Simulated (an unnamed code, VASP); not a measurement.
## Two plane-wave programs on CuAu

INCAR

```
SYSTEM = CuAu
PREC = Accurate
ENCUT = 520
EDIFF = 1E-7
ISMEAR = 0
SIGMA = 0.1
LREAL = .False.
LASPH = .True.
NELM = 100
ALGO = Fast
ISIF = 2
LWAVE = .False.
LCHARG = .False.
GGA = PE
NBANDS = 18
```

The input KPOINTS:

```
Automatic mesh
0
Gamma
  15 15 15
  0 0 0
```

File POSCAR:

```
CuAu
1.0
    1.4054652170      0.8114457214      4.2729826354
   -1.4054652170      0.8114457214      4.2729826354
    0.0000000000     -1.6228914428      4.2729826354
Cu Au
1 1
Direct
    0.4882523510      0.4882523510      0.4882523510
    0.0117476490      0.0117476490      0.0117476490
```

Input for the unnamed code:

```yaml
crystal:
  lattice:
    - [1.405465217, 0.8114457214, 4.2729826354]
    - [-1.405465217, 0.8114457214, 4.2729826354]
    - [0.0, -1.6228914428, 4.2729826354]
  atoms:
    - { symbol: Cu, position: [0.488252351, 0.488252351, 0.488252351] }
    - { symbol: Au, position: [0.011747649, 0.011747649, 0.011747649] }
basis:
  ecutwfc: 420
kpoints:
  mp_grid: { grid: [15, 15, 15] }
hamiltonian:
  xc: pbe
scf:
  occupations: { method: gaussian, width: 0.1 }
output:
  forces: true
  stress: true
  eigenvalues: true
```

Alike in both runs: task single point; functional PBE; k mesh 15 × 15 × 15; occupations gaussian, width 0.1 eV; no spin polarisation.

```csv
,VASP,unnamed code
version,VASP 6.6.1,unnamed code
potentials or method,"VASP PAW PBE potentials, release 64 (Cu, Au)","scalar-relativistic, plane waves, PAW"
plane-wave cutoff (eV),520,420
valence electrons in the cell,22,38
```

|  | VASP | unnamed code | unnamed code less VASP |
| --- | --- | --- | --- |
| gap on the k mesh at the Fermi level (eV) | none | none | - |
| pressure (GPa) | 16.8 | 16.8 | -0.01 |
| largest component of the traceless stress (GPa) | 2.48 | 2.37 | -0.113 |
| rms of the force components (eV/Å) | 1.728 | 1.727 | -0.0015 |

Atom by atom the forces differ by 0.002 eV/Å (rms over components). A gap of «none» marks a metal or a gap that the smearing closes. With one functional, cell and mesh, what is left measures potentials, basis and numerics. The two sets of potentials don't hold the same shells in valence.

Caveats: so large a pressure means that the cell lies far from this level's equilibrium, or that cutoff or potentials fall short (VASP); forces of over 1 eV/Å show positions far from the minimum, so gaps and moduli don't describe the material at rest. The runs have no spin-orbit coupling, so splittings on Au are missing.
